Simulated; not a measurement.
All numbers below come from an electronic-structure code, DFT PBE, scalar-relativistic, plane waves, PAW. All cells share a 420 eV cutoff and Γ-centred k meshes spaced about 0.3 Å⁻¹ or finer (0.25 for metals, 2π included). Collinear spin where magnetic atoms keep a moment.

All energies are static (0 K, no zero-point motion).

Compare these two cells of MnAs, each relaxed at this level.

A. (ferromagnetic moments up to 2.9 μB)

Space group P6_3/mmc (No. 194). a = 3.656 Å, b = 3.656 Å, c = 5.502 Å, α = 90.00°, β = 90.00°, γ = 120.00°
```csv
atom,site,symmetry,x,y,z
Mn,2a,-3m.,0.0000,0.0000,0.5000
As,2d,-6m2,0.3333,0.6667,0.7500
```

B. (ferromagnetic moments up to 2.3 μB)

Space group P4/nmm:1 (No. 129). a = 3.325 Å, b = 3.325 Å, c = 5.220 Å, α = 90.00°, β = 90.00°, γ = 90.00°
```tsv
atom	site	symmetry	x	y	z
Mn	2c	4mm	0.5000	0.0000	0.6600
As	2c	4mm	0.0000	0.5000	0.8153
```

Problem. Which would you expect to be lower, and how large is the difference?

Solution. A is lower, by 111 meV/atom. A has the nickel arsenide type, space group P6_3/mmc (No. 194), 15.9 Å³/atom and no gap on its mesh; B has space group P4/nmm (No. 129), 14.4 Å³/atom and no gap. Counting As atoms around Mn (those within 1.25 times the shortest such distance or 1.15 times the sum of covalent radii; a plus sign parts nearer from farther groups), A has Mn 6 and B has Mn 5+1. The lower one is the more open, so pressure narrows the difference. In A, around Mn lie 6 As at 2.52 Å and 2 Mn at 2.75 Å; As has 6 Mn at 2.52 Å. In B, around Mn lie 5 As at 2.48–2.49 Å, 1 As at 2.74 Å and 4 Mn at 2.88 Å; As is surrounded by 5 Mn at 2.48–2.49 Å and 1 Mn at 2.74 Å. Both come from trial cells of a structure search. A has the structure into which a cell as deposited in COD relaxes.

The magnetic state reached may not be the lowest. With atoms moved at random, A came back. B had no clear such test and can be a saddle point. Some structure types and database cells were kept out of the candidates from the start, so a known form may be missing.

Wall-clock times, where recorded: PBE cell relaxation (4 runs, 4 atoms), 39 to 80 s each on one thread; PBE phonon run, 3.8 min on 3 threads. They ran on AMD EPYC 9R45 (Zen 5). Launch command of the longest: `dft run input.yaml --threads 3 --pin off --max-ram 7680MiB --backend cpu --events-out ev --progress --plain --runs-dir out`. The times give a sense of scale, and aren't a controlled comparison. The hosts were shared, and the program was a development build.
